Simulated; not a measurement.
**KRuN under changes of volume**

One of the cells (17.463 Å³/atom); the others are scaled copies at fixed shape and fractional positions:

```
CELL_PARAMETERS angstrom
2.84110 -1.64553 0.00000
2.84110 1.64553 0.00000
-1.89152 0.00000 5.60289
ATOMIC_POSITIONS crystal
Ru 0.42294 0.42294 0.54549
K 0.92771 0.92771 0.05918
N 0.73135 0.73135 0.46833
```

The cell comes from a database or a generator and needn't be the stable form of this composition.

```yaml
Program: an electronic-structure code
Functional: PBE
Potentials_or_basis: built-in PAW
Cutoff: "420 eV (not typed: the program's choice for these potentials)"
k_mesh: 9 × 9 × 5
Occupations: fermi-dirac, width 0.05 eV
Spin: no spin polarisation
```

```csv
volume (Å³/atom),energy over the lowest point (meV/atom),pressure (GPa),gap on the mesh (eV),largest force (eV/Å)
16.415,16.23,6.5,0.65,0.350
16.764,5.23,3.7,0.63,0.166
17.114,0.03,1.2,0.61,0.037
17.463,0.00,-1.1,0.59,0.165
17.812,4.61,-3.1,0.57,0.307
18.161,13.36,-4.9,0.54,0.438
18.511,?,?,?,?
```

What does the run at 18.511 Å³/atom give?

Energy over the lowest point 25.77 meV/atom; pressure -6.5 GPa; gap on the mesh 0.52 eV; largest force 0.560 eV/Å.

Worked out: A Birch-Murnaghan fit of order 3 (a polynomial in V^(-2/3)) to the other rows has its minimum at 17.29 Å³/atom with B0 = V·E''(V) = 111 GPa and B' = 4.5 at fixed shape and positions, which overstates the stiffness. It gives 25.85 meV/atom at 18.511 Å³/atom, against the run's 25.77, and -dE/dV = -6.5 GPa, against -6.5. A straight line through the other rows of the gap, of slope -1.06 eV per unit of ln V, extrapolates to 0.53 eV, against the run's 0.52.

Energies are extrapolated to zero smearing.

Caveats: odd divisions of the mesh miss points on the zone boundary, where band edges often lie, so the gap on the mesh can be too wide.

A mesh can miss the band edges. Spin-orbit coupling on Ru is left out.

Cost: 7 timed runs behind this (PBE single point; inputs of 3 atoms) took 4.5 to 5 s of wall time each (median 4.7 s), on 2 threads of Arm Neoverse V1. Launch command: `dft run input.yaml --threads 2 --pin off --max-ram 5120MiB --backend cpu --events-out ev --progress --plain --runs-dir out`. The hosts were shared with other jobs. The program was a development build.
